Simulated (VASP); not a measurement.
# MoH (P6_3/mmc) in VASP: single point with LDA

Aim: the single point of MoH with LDA.

Program: VASP 6.6.1. These are calculated values, not measurements. Logs are shortened: lines on timing, memory, paths and dates and some standing lists are left out, and cuts for length are marked.

## (1) The structure

It takes space group P6_3/mmc (No. 194, hexagonal). The conventional cell has a = 2.929 Å, b = 2.929 Å, c = 5.140 Å, α = 90.00°, β = 90.00°, γ = 120.00°. H (site symmetry -6m2) has 6 Mo at 2.12 Å as nearest neighbours. Mo (site symmetry -3m) is surrounded by 6 H at 2.12 Å.

The cell comes from a database or a generator and needn't be the stable form of this composition.

## (2) Single point, LDA

Input file INCAR:

```
PREC = Accurate
ENCUT = 520
EDIFF = 1E-6
ISMEAR = -1
SIGMA = 0.1
LREAL = False
LASPH = True
NELM = 100
ALGO = Fast
ISIF = 2
LWAVE = False
LCHARG = False
NBANDS = 23
```

Input file KPOINTS:

```
Automatic mesh
0
Gamma
  9 9 5
```

Input file POSCAR:

```
MoH
1.0
    2.9289780000      0.0000000000      0.0000000000
   -1.4644890000      2.5365693551      0.0000000000
    0.0000000000      0.0000000000      5.1397760000
H Mo
2 2
Direct
    0.3333330000      0.6666670000      0.2500000000
    0.6666670000      0.3333330000      0.7500000000
    0.0000000000      0.0000000000      0.0000000000
    0.0000000000      0.0000000000      0.5000000000
```

Potentials or basis: VASP PAW LDA potentials, release 64 (H, Mo_sv).

The run is started by

```
$ cat potpaw_LDA.64/H/POTCAR potpaw_LDA.64/Mo_sv/POTCAR > POTCAR
$ mpirun -np 1 vasp_std > vasp.out
```

OUTCAR:

```text
PREC = Accurate
   ENCUT = 520
   EDIFF = 1E-6
   ISMEAR = -1
   LREAL = False
   LASPH = True
   NELM = 100
   ISIF = 2

 ion  position               nearest neighbor table
   1  0.333  0.667  0.250-   3 2.12   4 2.12   3 2.12   4 2.12   3 2.12   4 2.12
   2  0.667  0.333  0.750-   3 2.12   4 2.12   3 2.12   4 2.12   3 2.12   4 2.12
   3  0.000  0.000  0.000-   1 2.12   2 2.12   1 2.12   2 2.12   2 2.12   1 2.12   4 2.57   4 2.57

   4  0.000  0.000  0.500-   1 2.12   2 2.12   1 2.12   2 2.12   2 2.12   1 2.12   3 2.57   3 2.57

  LATTYP: Found a hexagonal cell.
 ALAT       =     2.9289780000
 C/A-ratio  =     1.7548018456

  Lattice vectors:

 A1 = (   2.9289780000,   0.0000000000,   0.0000000000)
 A2 = (  -1.4644890000,   2.5365693551,   0.0000000000)
 A3 = (   0.0000000000,   0.0000000000,   5.1397760000)

Analysis of symmetry for initial positions (statically):
=====================================================================
 Subroutine PRICEL returns:
 Original cell was already a primitive cell.

 Routine SETGRP: Setting up the symmetry group for a
 hexagonal supercell.

 Subroutine GETGRP returns: Found 24 space group operations
 (whereof 12 operations were pure point group operations)
 out of a pool of 24 trial point group operations.

The static configuration has the point symmetry D_3d.
 The point group associated with its full space group is D_6h.

Analysis of symmetry for dynamics (positions and initial velocities):
=====================================================================
 Subroutine PRICEL returns:
 Original cell was already a primitive cell.

 Routine SETGRP: Setting up the symmetry group for a
 hexagonal supercell.

 Subroutine GETGRP returns: Found 24 space group operations
 (whereof 12 operations were pure point group operations)
 out of a pool of 24 trial point group operations.

The dynamic configuration has the point symmetry D_3d.
 The point group associated with its full space group is D_6h.

 Subroutine INISYM returns: Found 24 space group operations
 (whereof 12 operations are pure point group operations),
 and found     1 'primitive' translations

----------------------------------------------------------------------------------------

                                     Primitive cell

  volume of cell :      38.1863

  direct lattice vectors                    reciprocal lattice vectors
[... 92 lines left out ...]
   LREAL  =      F    real-space projection
   EDIFFG = 0.1E-04   stopping-criterion for IOM
   NSW    =      0    number of steps for IOM
   IBRION =     -1    ionic relax: 0-MD 1-quasi-New 2-CG
   NFREE  =      0    steps in history (QN), initial steepest desc. (CG)
   ISIF   =      2    stress and relaxation
   ISYM   =      2    0-nonsym 1-usesym 2-fastsym
   POTIM  = 0.5000    time-step for ionic-motion
   TEBEG  =    0.0;   TEEND  =   0.0 temperature during run
   PSTRESS=    0.0 pullay stress
   NELECT =      30.0000    total number of electrons
   NUPDOWN=      -1.0000    fix difference up-down
   EMIN   =  10.00;   EMAX   =-10.00  energy-range for DOS
   EFERMI =   0.00;   METHOD = LEGACY
   ISMEAR =    -1;   SIGMA  =   0.10  broadening in eV -4-tet -1-fermi 0-gaus
   EFERMI_NEDOS =   21; number of points for ismear=-14 and -15
   IALGO  =     68    algorithm
   IMIX   =      4    mixing-type and parameters
     AMIX     =   0.40;   BMIX     =  1.00
     AMIX_MAG =   1.60;   BMIX_MAG =  1.00
  volume/ion in A,a.u.               =       9.55        64.42
  Fermi-wavevector in a.u.,A,eV,Ry     =   1.510589  2.854599 31.046838  2.281878
  Thomas-Fermi vector in A             =   2.620759
   LORBIT       =      0    0 simple, 1 ext, 2 COOP (PROOUT), +10 PAW based schemes
   GGA     = CA    functional components
   LHFCALC =     F    Hartree Fock is set to
   AEXX    =    0.0000 exact exchange contribution
   IVDW    =     0    specifies the selected vdW correction
   LEPSILON=     F    determine dielectric tensor
   LRPA    =     F    only Hartree local field effects (RPA)
 non-spin polarized calculation
 RMM-DIIS sequential band-by-band and
  energy-cutoff  :      520.00
  volume of cell :       38.19
 maximum number of plane-waves:      1051
 NGX is ok and might be reduce to    24
   NGX = 11   NGY = 11   NGZ = 19

 number of electron      29.9999997 magnetization

 Free energy of the ion-electron system (eV)
  ---------------------------------------------------
  ext. energy  EPLUGINS =         0.00000000
  ---------------------------------------------------
  free energy    TOTEN  =       -29.67835102 eV

  energy without entropy =      -29.59022692  energy(sigma->0) =      -29.63428897

 E-fermi :  10.8873     XC(G=0): -12.9813

 val. band max:       10.8021296105   @ k =   0.2222   0.1111   0.4000
 cond. band min:      10.8898491298   @ k =   0.1111   0.0000   0.2000
 fundamental gap:      0.0877195192
 Fermi energy:        10.8873281636

 k-point     1 :       0.0000    0.0000    0.0000
  band No.  band energies     occupation
      1     -50.0322      2.00000
      2     -49.7986      2.00000
      3     -25.2205      2.00000
      4     -23.8504      2.00000
      5     -23.8504      2.00000
      6     -23.6784      2.00000
[... 613 lines left out ...]
     22      17.9993      0.00000
     23      20.0759      0.00000

 [... further k-points ...]

------------------------ aborting loop because EDIFF is reached ----------------------------------------

  FORCE on cell =-STRESS in cart. coord.  units (eV):
  Direction    XX          YY          ZZ          XY          YZ          ZX
  --------------------------------------------------------------------------------------
  -------------------------------------------------------------------------------------
  Total       -2.4203855     -2.4203855     -4.0301581      0.0000000      0.0000000      0.0000000
  in kB     -101.5519060   -101.5519060   -169.0929991      0.0000000      0.0000000      0.0000000
  external PRESSURE =    -124.0656037 kB  Pullay stress =       0.0000000 kB

 VOLUME and BASIS-vectors are now :
 -----------------------------------------------------------------------------
  energy-cutoff  :      520.00
  volume of cell :       38.19
      direct lattice vectors                 reciprocal lattice vectors
     2.928978000  0.000000000  0.000000000     0.341416016  0.197116629  0.000000000
    -1.464489000  2.536569355  0.000000000     0.000000000  0.394233258  0.000000000
     0.000000000  0.000000000  5.139776000     0.000000000  0.000000000  0.194561008

 POSITION                                       TOTAL-FORCE (eV/Angst)
 -----------------------------------------------------------------------------------
     -0.00000      1.69105      1.28494        -0.000000      0.000000      0.000000
      1.46449      0.84552      3.85483         0.000000     -0.000000      0.000000
      0.00000      0.00000      0.00000        -0.000000      0.000000      0.000000
      0.00000      0.00000      2.56989         0.000000      0.000000      0.000000
 -----------------------------------------------------------------------------------
    total drift:                               -0.001702      0.000982     -0.000430

  FREE ENERGIE OF THE ION-ELECTRON SYSTEM (eV)
  ---------------------------------------------------
  free  energy   TOTEN  =       -29.6783510173 eV

  energy  without entropy=      -29.5902269231  energy(sigma->0) =      -29.63428897
```

OSZICAR:

```text
N       E                     dE             d eps       ncg     rms          rms(c)
DAV:   1     0.283903419084E+03    0.28390E+03   -0.17028E+04  1656   0.133E+03
DAV:   2    -0.249508265006E+02   -0.30885E+03   -0.29858E+03  1866   0.420E+02
DAV:   3    -0.311163386022E+02   -0.61655E+01   -0.60191E+01  1888   0.622E+01
DAV:   4    -0.311447278377E+02   -0.28389E-01   -0.28296E-01  1824   0.444E+00
DAV:   5    -0.311449293150E+02   -0.20148E-03   -0.20147E-03  1908   0.359E-01    0.224E+01
RMM:   6    -0.297771907811E+02    0.13677E+01   -0.24334E+00  1659   0.106E+01    0.649E+00
RMM:   7    -0.296859717985E+02    0.91219E-01   -0.52400E-01  1702   0.380E+00    0.122E+00
RMM:   8    -0.296783640153E+02    0.76078E-02   -0.47032E-02  1794   0.186E+00    0.583E-01
RMM:   9    -0.296783694417E+02   -0.54264E-05   -0.43733E-03  1857   0.454E-01    0.603E-02
RMM:  10    -0.296783422305E+02    0.27211E-04   -0.55408E-04  1832   0.180E-01    0.232E-02
RMM:  11    -0.296783504777E+02   -0.82472E-05   -0.10836E-04  1888   0.778E-02    0.985E-03
RMM:  12    -0.296783510478E+02   -0.57010E-06   -0.25093E-05  1822   0.460E-02    0.105E-02
RMM:  13    -0.296783510173E+02    0.30524E-07   -0.72399E-06  1735   0.234E-02
   1 F= -.29678351E+02 E0= -.29634289E+02  d E =-.881241E-01
```

stdout:

```text
POSCAR found type information on POSCAR H Mo
 POSCAR found :  2 types and       4 ions
 scaLAPACK will be used
 LDA part: xc-table for (Slater(with rela. corr.)+CA(PZ))
 , standard interpolation
 POSCAR, INCAR and KPOINTS ok, starting setup
 FFT: planning ... GRIDC
 FFT: planning ... GRID_SOFT
 FFT: planning ... GRID
 WAVECAR not read
 entering main loop
```

Wall time 16 s (1 thread of Intel Xeon Platinum 8559C (Emerald Rapids), shared host); peak memory 0.15 GiB.

Results:

```
Free energy            : -29.6784 eV
Pressure               : -12.4 GPa
Band gap on the k mesh : none (metal or under the smearing width)
```

Stress tensor (GPa, compression positive):
```
-10.16   0.00   0.00
  0.00 -10.16   0.00
  0.00   0.00 -16.91
```
